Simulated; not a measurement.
RbLaS2, DFT, LDA, all-electron LAPW, scalar-relativistic, run on 1 thread of Arm Neoverse V2 on a shared host.

The geometry is COD entry 4030785, unchecked; take it as a test cell. The listed cell was then made from it by scaling, straining or moving an atom.

Command: `dft run input.yaml --threads 1 --pin off --max-ram 4096MiB --backend cpu --events-out ev --progress --plain --runs-dir out`

```yaml
crystal:
  lattice:
    - [2.1035836585, 1.1911923311, 7.6263892498]
    - [-2.1924184483, 1.2126723417, 7.6478692603]
    - [-0.0258151601, -2.5185146228, 7.6557314899]
  atoms:
    - { symbol: Rb, position: [0.0, 0.0, 0.0] }
    - { symbol: La, position: [0.5, 0.5, 0.5] }
    - { symbol: S, position: [0.2337, 0.2337, 0.2337] }
    - { symbol: S, position: [0.7663, 0.7663, 0.7663] }
kpoints:
  mp_grid: { grid: [7, 7, 7] }
  band_path:
    path:
      - [0.0, 0.0, 0.0]
      - [0.0, 0.0, -0.5]
      - [0.5, 0.5, 0.5]
      - [0.0, 0.0, 0.0]
      - [0.0, -0.5, 0.0]
      - [0.5, 0.0, 0.0]
      - [0.0, 0.0, 0.0]
      - [0.5, 0.0, 0.5]
      - [0.0, -0.5, -0.5]
    npoints: 5
scf:
  occupations: { method: fermi_dirac, width: 0.01 }
hamiltonian:
  xc: lda
  pseudopotentials: { kind: all_electron, lapw: { basis_error: 0.0005 } }
output:
  forces: true
  stress: true
  eigenvalues: true
```

**Question.** How large is the problem that the program sets up?

**Answer.** 172 irreducible k-points, 689 plane waves at Γ, 51 bands.

**Question.** Estimate the wall time and the peak memory.

**Answer.** 3 min of wall time for 10 SCF iterations, with a peak of 1.3 GiB. Times on shared machines scatter by tens of per cent.
